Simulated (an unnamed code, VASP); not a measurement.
**HfO2: VASP beside the unnamed code**

One calculation is typed for both programs; each brings its own data sets and cutoff. How far apart do they land?

Program: the unnamed code. Level of theory: plane waves, with VASP 6.6.1 beside it; single point at PBEsol, single point at LDA and dielectric response at LDA. Results are calculated unless marked as measured.

**1. The starting structure**

Symmetry: P2_1/c, No. 14, monoclinic system. The conventional cell has a = 5.150 Å, b = 5.185 Å, c = 5.342 Å, α = 90.00°, β = 98.95°, γ = 90.00°. Nearest to Hf lie 7 O at 1.98 to 2.26 Å. O has 3 Hf at 1.98 to 2.22 Å nearest. Nearest to O lie 4 Hf at 2.13 to 2.26 Å. Farther neighbours and most contacts between anions are not listed.

Coordinates:

```cif
data_structure
_symmetry_space_group_name_H-M 'P2_1/c'
_symmetry_Int_Tables_number 14
_cell_length_a 5.1501
_cell_length_b 5.1852
_cell_length_c 5.3418
_cell_angle_alpha 90.000
_cell_angle_beta 98.948
_cell_angle_gamma 90.000
_cell_volume 140.91
loop_
_atom_site_label
_atom_site_type_symbol
_atom_site_symmetry_multiplicity
_atom_site_Wyckoff_symbol
_atom_site_fract_x
_atom_site_fract_y
_atom_site_fract_z
_atom_site_occupancy
Hf1 Hf 4 e 0.28000 0.04920 0.21700 1
O1 O 4 e 0.06930 0.32650 0.34290 1
O2 O 4 e 0.46070 0.74890 0.48880 1
```

**2. VASP: single point, PBEsol**

A single point gives forces, pressure and levels at one fixed geometry, so differences don't come from the geometry; what else differs is listed under the comparison.

Lines of VASP's logs that name or quote its potential files are left out.

Contents of INCAR:

```
SYSTEM = HfO2
PREC = Accurate
ENCUT = 520
EDIFF = 1E-05
NELM = 100
ISMEAR = 0
SIGMA = 0.05
LREAL = .FALSE.
ALGO = Normal
GGA = PS
NBANDS = 56
LASPH = .TRUE.
LORBIT = 11
LWAVE = .FALSE.
LCHARG = .FALSE.
KPAR = 8
NCORE = 2
```

Contents of POSCAR:

```
HfO2
1.0
    5.1501000000      0.0000000000      0.0000000000
    0.0000000000      5.1852000000      0.0000000000
   -0.8308529100      0.0000000000      5.2767898100
Hf O
4 8
Direct
    0.2800000000      0.0492000000      0.2170000000
    0.7200000000      0.5492000000      0.2830000000
    0.7200000000      0.9508000000      0.7830000000
    0.2800000000      0.4508000000      0.7170000000
    0.0693000000      0.3265000000      0.3429000000
    0.9307000000      0.8265000000      0.1571000000
    0.9307000000      0.6735000000      0.6571000000
    0.0693000000      0.1735000000      0.8429000000
    0.4607000000      0.7489000000      0.4888000000
    0.5393000000      0.2489000000      0.0112000000
    0.5393000000      0.2511000000      0.5112000000
    0.4607000000      0.7511000000      0.9888000000
```

Contents of KPOINTS:

```
Automatic mesh
0
Gamma
4 4 4
0 0 0
```

The projector-augmented-wave data sets are Hf_pv and O (PBE family, release 64).

On the command line:

```bash
$ mpirun -np 16 vasp_std
```

Numbers of over 12 decimals in the logs are rounded to 6 here.

The program printed:

```text
[banner, memory and clock lines left out]
running   16 mpi-ranks, on    1 nodes
 distrk:  each k-point on    2 cores,    8 groups
 distr:  one band on    2 cores,    1 groups

 POSCAR found type information on POSCAR HfO
 POSCAR found :  2 types and      12 ions
|                                                                             |
|               ----> ADVICE to this user running VASP <----                  |
|                                                                             |
|     You enforced a specific xc type in the INCAR file but a different       |
|     [... a line on the potential file left out ...]
|     I HOPE YOU KNOW WHAT YOU ARE DOING!                                     |
|                                                                             |

 LDA part: xc-table for (Slater+PW92), standard interpolation
 POSCAR, INCAR and KPOINTS ok, starting setup
 FFT: planning ... GRIDC
 FFT: planning ... GRID_SOFT
 FFT: planning ... GRID
 WAVECAR not read
 entering main loop
       N       E                     dE             d eps       ncg     rms          rms(c)
DAV:   1     0.557615120539E+03    0.55762E+03   -0.49821E+04  3360   0.156E+03
DAV:   2    -0.111355980172E+03   -0.66897E+03   -0.64879E+03  4232   0.405E+02
DAV:   3    -0.146235915266E+03   -0.34880E+02   -0.34741E+02  3976   0.841E+01
DAV:   4    -0.146707017532E+03   -0.47110E+00   -0.47023E+00  4200   0.106E+01
DAV:   5    -0.146714734776E+03   -0.77172E-02   -0.77144E-02  4048   0.126E+00    0.108E+02
DAV:   6    -0.127341677449E+03    0.19373E+02   -0.10208E+02  3816   0.396E+01    0.889E+01
DAV:   7    -0.126914896605E+03    0.42678E+00   -0.59414E+00  4136   0.117E+01    0.499E+01
DAV:   8    -0.126864428408E+03    0.50468E-01   -0.49494E-01  3976   0.378E+00    0.987E+00
DAV:   9    -0.126825540020E+03    0.38888E-01   -0.17305E-01  3856   0.209E+00    0.450E+00
DAV:  10    -0.126823320963E+03    0.22191E-02   -0.12703E-02  4208   0.547E-01    0.938E-01
DAV:  11    -0.126823507107E+03   -0.18614E-03   -0.22860E-03  4040   0.249E-01    0.207E-01
DAV:  12    -0.126823558038E+03   -0.50930E-04   -0.50161E-04  4064   0.114E-01    0.330E-01
DAV:  13    -0.126823536851E+03    0.21187E-04   -0.15443E-04  3904   0.525E-02    0.701E-02
DAV:  14    -0.126823539006E+03   -0.21553E-05   -0.10287E-05  2552   0.178E-02
   1 F= -.12682354E+03 E0= -.12682354E+03  d E =-.552976E-18
```

From OUTCAR (step 2):

```text
ion  position               nearest neighbor table
   1  0.280  0.049  0.217-   5 1.98   6 2.12  10 2.13  11 2.17   8 2.22   9 2.23  12 2.26   4 3.39
                             4 3.39   2 3.43   2 3.43   3 3.45   3 3.52   3 3.52
   2  0.720  0.549  0.283-   6 1.98   5 2.12   9 2.13  12 2.17   7 2.22  10 2.23  11 2.26   3 3.39
                             3 3.39   1 3.43   1 3.43   4 3.45   4 3.52   4 3.52
   3  0.720  0.951  0.783-   7 1.98   8 2.12  12 2.13   9 2.17   6 2.22  11 2.23  10 2.26   2 3.39
                             2 3.39   4 3.43   4 3.43   1 3.45   1 3.52   1 3.52
   4  0.280  0.451  0.717-   8 1.98   7 2.12  11 2.13  10 2.17   5 2.22  12 2.23   9 2.26   1 3.39
                             1 3.39   3 3.43   3 3.43   2 3.45   2 3.52   2 3.52
   5  0.069  0.327  0.343-   1 1.98   2 2.12   4 2.22
   6  0.931  0.827  0.157-   2 1.98   1 2.12   3 2.22
   7  0.931  0.673  0.657-   3 1.98   4 2.12   2 2.22
   8  0.069  0.173  0.843-   4 1.98   3 2.12   1 2.22
   9  0.461  0.749  0.489-   2 2.13   3 2.17   1 2.23   4 2.26
  10  0.539  0.249  0.011-   1 2.13   4 2.17   2 2.23   3 2.26
  11  0.539  0.251  0.511-   4 2.13   1 2.17   3 2.23   2 2.26
  12  0.461  0.751  0.989-   3 2.13   2 2.17   4 2.23   1 2.26

  LATTYP: Found a simple monoclinic cell.
 ALAT       =     5.1501000000
 B/A-ratio  =     1.0068154016
 C/A-ratio  =     1.0372225785
 COS(beta)  =    -0.1555380040

 Subroutine GETGRP returns: Found  4 space group operations
 (whereof  2 operations were pure point group operations)

The static configuration has the point symmetry S_2 .
 The point group associated with its full space group is C_2h.

 Found     30 irreducible k-points:

   k-points           NKPTS =     30   k-points in BZ     NKDIM =     30   number of bands    NBANDS=     56

   dimension x,y,z NGX =    40 NGY =   40 NGZ =   40
   dimension x,y,z NGXF=    80 NGYF=   80 NGZF=   80

   ENCUT  =  520.0 eV  38.22 Ry    6.18 a.u.   9.58  9.64  9.93*2*pi/ulx,y,z

   NELECT =      88.0000    total number of electrons

 k-points in reciprocal lattice and weights: Automatic mesh
   0.00000000  0.00000000  0.00000000       0.016
   0.25000000  0.00000000  0.00000000       0.031
   0.50000000  0.00000000  0.00000000       0.016
   0.00000000  0.25000000  0.00000000       0.031
   0.25000000  0.25000000  0.00000000       0.062
   0.50000000  0.25000000  0.00000000       0.031
   0.00000000  0.50000000  0.00000000       0.016
   0.25000000  0.50000000  0.00000000       0.031
   0.50000000  0.50000000  0.00000000       0.016
[...]
0.25000000  0.50000000  0.50000000       0.031
   0.50000000  0.50000000  0.50000000       0.016

 average (electrostatic) potential at core
       1 -37.7800       2 -37.7800       3 -37.7800       4 -37.7800       5 -70.3194
       6 -70.3194       7 -70.3194       8 -70.3194       9 -70.9354      10 -70.9354
      11 -70.9354      12 -70.9354

 E-fermi :   3.1876

 k-point     1 :       0.0000    0.0000    0.0000
  band No.  band energies     occupation
    ...
     40       2.1670      2.00000
     41       2.1717      2.00000
     42       2.1756      2.00000
     43       2.6521      2.00000
     44       2.8943      2.00000
     45       7.3504      0.00000
     46       7.6713      0.00000
     47       7.7885      0.00000
     48       8.2840      0.00000
     49       8.3559      0.00000
    ...

 k-point     2 :       0.2500    0.0000    0.0000
  band No.  band energies     occupation
    ...
     40       1.9629      2.00000
     41       1.9659      2.00000
     42       2.3262      2.00000
     43       2.3674      2.00000
     44       2.8815      2.00000
     45       7.2291      0.00000
     46       7.6182      0.00000
     47       7.7430      0.00000
     48       7.8363      0.00000
     49       8.5012      0.00000
    ...

 k-point     3 :       0.5000    0.0000    0.0000
  band No.  band energies     occupation
    ...
     40       1.7171      2.00000
     41       1.8389      2.00000
     42       2.3615      2.00000
     43       2.5272      2.00000
     44       2.8671      2.00000
     45       6.9064      0.00000
     46       7.6024      0.00000
     47       7.7463      0.00000
     48       7.9330      0.00000
     49       8.5669      0.00000
    ...

  Total       -5.3989743     -4.6166326     -8.7801978      0.0000000      0.0000000     -1.8149770
  in kB      -61.3862173    -52.4910096    -99.8306528      0.0000000      0.0000000    -20.6362477
  external PRESSURE =     -71.2359599 kB  Pullay stress =       0.0000000 kB

  energy-cutoff  :      520.00
  volume of cell :      140.91
      direct lattice vectors                 reciprocal lattice vectors
     5.150100000  0.000000000  0.000000000     0.194170987  0.000000000  0.030573044
     0.000000000  5.185200000  0.000000000     0.000000000  0.192856592  0.000000000
    -0.830852910  0.000000000  5.276789810     0.000000000  0.000000000  0.189509159

 POSITION                                       TOTAL-FORCE (eV/Angst)
 -----------------------------------------------------------------------------------
      1.26173      0.25511      1.14506        -0.541526     -0.704550     -0.802841
      3.47294      2.84771      1.49333         0.541526     -0.704550      0.802841
      3.05751      4.93009      4.13173         0.541526      0.704550      0.802841
      0.84631      2.33749      3.78346        -0.541526      0.704550     -0.802841
      0.07200      1.69297      1.80941        -0.724191      0.669264      0.415570
      4.66267      4.28557      0.82898         0.724191      0.669264     -0.415570
      4.24724      3.49223      3.46738         0.724191     -0.669264     -0.415570
     -0.34342      0.89963      4.44781        -0.724191     -0.669264      0.415570
      1.96653      3.88320      2.57929        -0.577217      0.891319     -0.576763
      2.76814      1.29060      0.05910         0.577217      0.891319      0.576763
      2.35272      1.30200      2.69749         0.577217     -0.891319      0.576763
      1.55110      3.89460      5.21769        -0.577217     -0.891319     -0.576763
 -----------------------------------------------------------------------------------
    total drift:                                0.000000      0.000000     -0.000000

  FREE ENERGIE OF THE ION-ELECTRON SYSTEM (eV)
  ---------------------------------------------------
  free  energy   TOTEN  =      -126.8235390060 eV

  energy  without entropy=     -126.8235390060  energy(sigma->0) =     -126.82353901

 total charge
# of ion       s       p       d       tot
------------------------------------------
    1        0.314   6.618   1.489   8.421
    2        0.314   6.618   1.489   8.421
    3        0.314   6.618   1.489   8.421
    4        0.314   6.618   1.489   8.421
    5        1.557   3.516   0.000   5.073
    6        1.557   3.516   0.000   5.073
    7        1.557   3.516   0.000   5.073
    8        1.557   3.516   0.000   5.073
    9        1.552   3.522   0.000   5.074
   10        1.552   3.522   0.000   5.074
   11        1.552   3.522   0.000   5.074
   12        1.552   3.522   0.000   5.074
--------------------------------------------------
tot         13.692  54.625   5.955  74.272

[... 3 further parts left out ...]
```

The gap is read on the k-mesh alone, so it is an upper bound where the band edges lie off the mesh. Harder data sets than Hf_pv exist (the GW ones), and pressures, volumes and forces can shift noticeably with them. The PAW data sets were made with PBE, which is usual practice but a small mismatch for other functionals.

**3. The unnamed code: single point, PBEsol**

The unnamed code runs on its default PAW (the set named soft_2) files.

The same cell, functional, mesh and smearing now go to the unnamed code, which takes its cutoff from its data sets.

Contents of input.yaml:

```yaml
crystal:
  lattice:
    - [5.1501, 0.0, 0.0]
    - [0.0, 5.1852, 0.0]
    - [-0.83085291, 0.0, 5.27678981]
  atoms:
    - { symbol: Hf, position: [0.28, 0.0492, 0.217] }
    - { symbol: Hf, position: [0.72, 0.5492, 0.283] }
    - { symbol: Hf, position: [0.72, 0.9508, 0.783] }
    - { symbol: Hf, position: [0.28, 0.4508, 0.717] }
    - { symbol: O, position: [0.0693, 0.3265, 0.3429] }
    - { symbol: O, position: [0.9307, 0.8265, 0.1571] }
    - { symbol: O, position: [0.9307, 0.6735, 0.6571] }
    - { symbol: O, position: [0.0693, 0.1735, 0.8429] }
    - { symbol: O, position: [0.4607, 0.7489, 0.4888] }
    - { symbol: O, position: [0.5393, 0.2489, 0.0112] }
    - { symbol: O, position: [0.5393, 0.2511, 0.5112] }
    - { symbol: O, position: [0.4607, 0.7511, 0.9888] }
hamiltonian:
  xc: pbesol
  pseudopotentials: { kind: paw }
kpoints:
  mp_grid: { grid: [4, 4, 4] }
scf:
  occupations: { method: gaussian, width: 0.05 }
  n_extra_bands: 7
output:
  forces: true
  stress: true
  eigenvalues: true
  write_density: true
  write_potential: true
  elf: true
  volumetric_format: npy
```

On the command line:

```bash
$ dft run input.yaml --threads 4 --pin off --max-ram 9216MiB --backend cpu --events-out ev --progress --plain --runs-dir out
```

The program printed:

```text
scf.n_extra_bands = 7 over 76 filled bands (N_el = 152.0): the run solves 83 bands
Engine: dft, aarch64-unknown-linux-gnu
Pseudopotentials: kind: paw
Pseudopotential: Hf, paw, valence charge 26, recommended cutoff 420 eV (normal), Hf.paw
Pseudopotential: O, paw, valence charge 6, recommended cutoff 420 eV (normal), O.paw
Functional definition: PBEsol
  exchange = pbesol_x
  correlation = pbesol_c
Crystal: 12 atoms, lattice volume = 140.913 Å³
Basis set: ecut = 420 eV, 2761 PW (Γ), exchange–correlation on 72×72×72 points (8 copies of the dense FFT grid, shifted against one another)
Bands: 83, of which v1, the nominal top of the filled ones, is band 76 counted from 1 (75 counted from 0)
Symmetry: 4 space group operations
Space group: P21/c (ITA 14), of the structure as read, at distance tolerance 5.2e-5 Å
k-points: 30 of 64
Non-local potential: Hf, projectors of the file, l = 0: 3, l = 1: 2, l = 2: 2, l = 3: 3
Non-local potential: O, projectors of the file, l = 0: 2, l = 1: 2, l = 2: 1
PAW form: soft (Blöchl's): semilocal exchange-correlation on the pseudo side does not see the compensation charge
PAW frozen core: Hf, regenerated for the run's functional, and the local potential with it (the file was generated under x = pbe(κ = 0.804, μ = 0.219515), c = pbe(β = 0.066725))
PAW frozen core: O, regenerated for the run's functional, and the local potential with it (the file was generated under x = pbe(κ = 0.804, μ = 0.219515), c = pbe(β = 0.066725))
PAW one-centre angular grid: Hf, 590 points (default); XC on 64 Gauss nodes
PAW one-centre angular grid: O, 110 points (default); XC on 64 Gauss nodes
Initial density: superposition of atomic densities (neutral atoms: chi_scale 0, normalization atom), corrected by the library's trained network
Initial wavefunctions: pseudopotential atomic-orbital guess
Functional: x = pbesol(κ = 0.804, μ = 0.123457), c = pbesol(β = 0.046)
SCF iter   1: F=—  HF=-66900.767879 eV  |F-HF|=—  |Δ(HF+E_count)|=         —  Δρ=1.88e-2  dr2=4.12e-1  ethr=1.77e-3  ⟨swp⟩=5.0  Hψ=8119  notcnv=0
preconditioner: auto → Resta (q_TF=auto, 2.763 Å⁻¹)  ε∞=6.0  [insulator: Δε(μ)=3.786 eV  Ē_g=16.799 eV  σ=0.050 eV  W_gap=1.00  n_scr=52 (ndim 8)  ℏωp=37.5 eV  f_vac=0.083  D(μ)=0.00/eV (n_scr^D=0)  ε∞_Penn≈6.0]
SCF iter   2: F=—  HF=-66900.665949 eV  |F-HF|=—  |Δ(HF+E_count)|=   1.02e-1  Δρ=3.09e-3  dr2=5.07e-3  ethr=2.71e-4  ⟨swp⟩=2.0  Hψ=4960  notcnv=0  defer=64
SCF iter   3: F=—  HF=-66900.666122 eV  |F-HF|=—  |Δ(HF+E_count)|=   1.72e-4  Δρ=1.55e-3  dr2=1.75e-3  ethr=3.34e-6  ⟨swp⟩=2.0  Hψ=4165  notcnv=0  defer=64
SCF iter   4: F=—  HF=-66900.666688 eV  |F-HF|=—  |Δ(HF+E_count)|=   5.67e-4  Δρ=6.62e-4  dr2=4.27e-4  ethr=1.15e-6  ⟨swp⟩=2.0  Hψ=4590  notcnv=0  defer=64
SCF iter   5: F=—  HF=-66900.666578 eV  |F-HF|=—  |Δ(HF+E_count)|=   1.10e-4  Δρ=1.57e-4  dr2=3.35e-5  ethr=2.81e-7  ⟨swp⟩=2.4  Hψ=5125  notcnv=0  defer=64
SCF iter   6: F=—  HF=-66900.666764 eV  |F-HF|=—  |Δ(HF+E_count)|=   1.86e-4  Δρ=6.38e-5  dr2=5.26e-6  ethr=2.20e-8  ⟨swp⟩=2.0  Hψ=4706  notcnv=0  defer=64
SCF iter   7: F=—  HF=-66900.666764 eV  |F-HF|=—  |Δ(HF+E_count)|=   2.98e-8  Δρ=2.77e-5  dr2=1.10e-6  ethr=3.46e-9  ⟨swp⟩=2.0  Hψ=4226  notcnv=0  defer=64
SCF iter   8: F=-66900.666765 eV  HF=-66900.666765 eV  |F-HF|=1.42e-8  |Δ(HF+E_count)|=   2.09e-7  Δρ=6.25e-6  dr2=7.96e-8  ethr=6.58e-11  ⟨swp⟩=11.9  Hψ=20397  notcnv=0
SCF 1 converged in 8 iterations: F = -66900.666765 eV  dr2 = 7.96e-8
  greatest PAW one-centre occupation: 0.999 electrons in one spin orbital (limit 2), on the Hf atom at site 2 (counted from 0), in its partial waves of l = 3
SCF converged after 8 iterations
Free energy (F): -66900.666765 eV
Harris-Foulkes:  -66900.666765 eV  (|F-HF|=1.42e-8)
Internal energy: -66900.666765 eV  (E = F + TS)
E sigma→0 (E₀):  -66900.666765 eV
Fermi energy:    15.727522 eV
--- Per-component energies (eV) ---
  E_band       = -61.773735
  E_kinetic    = 3080.820674
  E_local      = -24917.304789  (includes V_loc(G=0)·N_el)
  E_nonlocal   = -4562.860814
  E_hartree    = 11372.863663
  E_xc         = -1772.026483
  E_vxc        = -1810.032346  (∫ρ·V_xc dr)
  E_paw        = -28445.723864  (= ΣΔE_a)
  E_vpaw       = 5401.857166  (= ΣTr[D̂ρ^β])
  E_aug_tail   = 0.019730  (compensation charges beyond the density's cutoff)
  E_ewald      = -21661.741552
  E_core_change = 5.286670  (= ΣΔE_core)
  E_smearing   = -0.000000  (= −TS)
  E_closure    = 0.000000  (closes the sum)
  Σ components = -66900.666765   (vs F -66900.666765, Δ=0.00e0)
--- Forces (eV/Å), atoms counted from 1 ---
  atom   1  Hf    -0.52036877    -0.74196959    -0.75202354
  atom   2  Hf     0.52036877    -0.74196959     0.75202354
  atom   3  Hf     0.52036877     0.74196959     0.75202354
  atom   4  Hf    -0.52036877     0.74196959    -0.75202354
  atom   5  O     -0.74352834     0.67852622     0.39196249
  atom   6  O      0.74352834     0.67852622    -0.39196249
  atom   7  O      0.74352834    -0.67852622    -0.39196249
  atom   8  O     -0.74352834    -0.67852622     0.39196249
  atom   9  O     -0.63130749     0.88834085    -0.58970159
  atom  10  O      0.63130749     0.88834085     0.58970159
  atom  11  O      0.63130749    -0.88834085     0.58970159
  atom  12  O     -0.63130749    -0.88834085    -0.58970159
  max |Σ_I F_I| component: 3.33e-16 eV/Å
--- Stress (GPa, compression-positive) ---
       -3.325912       0.000000      -1.973561
        0.000000      -2.432313       0.000000
       -1.973562       0.000000      -7.126487
  P = ⅓ Tr σ = -4.2949 GPa (-42.949 kbar)
--- Band table (eV; the first three rows and the last of 30) ---
  k-point 0: bands = [... 72 lower, 13.0524, 13.0538, 13.5163, 13.7306, 18.2239, 18.5531, 18.6602, 19.1611, ... 3 higher]
  k-point 1: bands = [... 72 lower, 13.0071, 13.1351, 13.3342, 13.4911, 18.2663, 18.3839, 18.6149, 19.1245, ... 3 higher]
  k-point 2: bands = [... 72 lower, 12.8469, 12.8469, 13.2923, 13.2923, 18.2633, 18.2633, 18.8087, 18.8087, ... 3 higher]
  k-point 29: bands = [... 72 lower, 12.5482, 12.5482, 12.9696, 12.9696, 18.1341, 18.1341, 18.8178, 18.8178, ... 3 higher]
```

Run time: 10 s. Hardware: 4 threads of Arm Neoverse V1, shared host; peak memory 0.71 GiB.

The run ends at a pressure of -4.29 GPa, with forces up to 1.2 eV/Å.

**4. Differences**

Known differences besides the potentials themselves: the data sets hold 152 valence electrons in the unnamed code (default PAW (the set named soft_2) files) and 88 in VASP; the cutoff is 420 eV in the unnamed code and 520 eV in VASP; the unnamed code makes its cores anew for this functional, VASP keeps those of its PBE data sets. Total energies have different zeros and are not compared.

Compared:

| quantity | unnamed code | VASP | difference |
| --- | --- | --- | --- |
| pressure (GPa) | -4.29 | -7.12 | +2.83 |
| pressure without the unnamed code's Pulay correction (GPa) | -5.11 | -7.12 | +2.01 |
| gap on the k mesh (eV) | 3.994 | 3.957 | +0.037 |

Forces on 8 of the 12 atoms, those with the largest forces and the largest differences (eV/Å; atoms numbered as in POSCAR):

| atom | unnamed code x, y, z | VASP x, y, z |
| --- | --- | --- |
| Hf1 | -0.520, -0.742, -0.752 | -0.542, -0.705, -0.803 |
| Hf2 | 0.520, -0.742, 0.752 | 0.542, -0.705, 0.803 |
| Hf3 | 0.520, 0.742, 0.752 | 0.542, 0.705, 0.803 |
| Hf4 | -0.520, 0.742, -0.752 | -0.542, 0.705, -0.803 |
| O9 | -0.631, 0.888, -0.590 | -0.577, 0.891, -0.577 |
| O10 | 0.631, 0.888, 0.590 | 0.577, 0.891, 0.577 |
| O11 | 0.631, -0.888, 0.590 | 0.577, -0.891, 0.577 |
| O12 | -0.631, -0.888, -0.590 | -0.577, -0.891, -0.577 |

The forces differ by 31 meV/Å r.m.s., which is 4.6 % of the r.m.s. force of 0.67 eV/Å (both taken over all components). A gap on the mesh is an upper bound, since the band edges may lie between its points; neither run holds spin-orbit coupling, which can move the band edges of a compound of Hf. The unnamed code's pressure holds a Pulay correction of 0.82 GPa; VASP's holds none.

(Continued in part 2 of 2.)

[Lines on the potential files, build, host, timing and source positions are cut from VASP's logs without a mark.]

[Logs are printed without paths, hosts, clocks, repeated set-up lines and the standing remarks that a program may print on its own settings, such as how far it seeks lower states.]

[Hosts, paths, dates, database ids (printed as entryN), source tags and the programs' standing remarks are cut or masked in the printed files.]
